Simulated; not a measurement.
Runs of the program on LaTe. It takes space group Fm-3m (No. 225, cubic). The conventional cell has a = 6.436 Å, b = 6.436 Å, c = 6.436 Å, α = 90.00°, β = 90.00°, γ = 90.00°. La (site symmetry m-3m) has 6 Te at 3.22 Å as nearest neighbours. Around Te (site symmetry m-3m) lie 6 La at 3.22 Å.

```csv
level,cutoff (eV),gap on the mesh (eV),pressure (GPa),relaxed volume (Å³/atom)
BLYP,420,none,0.0,36.35
r2SCAN,500,none,0.0,34.26
RPBE,420,none,0.0,(a)
LDA,420,none,0.0,(b)
PBEsol,420,none,0.0,32.66
```

Alike in all rows: task relaxation of cell and atoms; potentials or basis built-in PAW; no spin polarisation; cell relaxed; k mesh 7 × 7 × 7; smearing fermi-dirac 0.05 eV.

Estimate the missing entries.

(a) 35.11; (b) 31.94.

Caveats: the plane-wave basis is chosen anew once the cell has moved, so the energies of steps on either side of that aren't comparable; the PAW data sets come from PBE, with cores solved anew for the run's functional, which leaves a small shift of forces and pressure; the magnetic or orbital state may not be the lowest (some runs).

A k mesh can miss the band edges, and the runs leave out spin-orbit coupling on La, Te.

A gap of «none» marks a metal or a gap under the smearing width.

Runs at the PBE level aren't shown here.

Wall-clock times with 2 atoms in the input: PBEsol cell relaxation, 4 s; LDA cell relaxation, 4 s; BLYP cell relaxation, 5 s; RPBE cell relaxation, 5.4 s; r2SCAN cell relaxation, 12 s. They ran on 2 threads of Intel Xeon Platinum 8375C (Ice Lake). The times give a sense of scale, and aren't a controlled comparison. The hosts were shared, so the times are rough. The program was a development build.
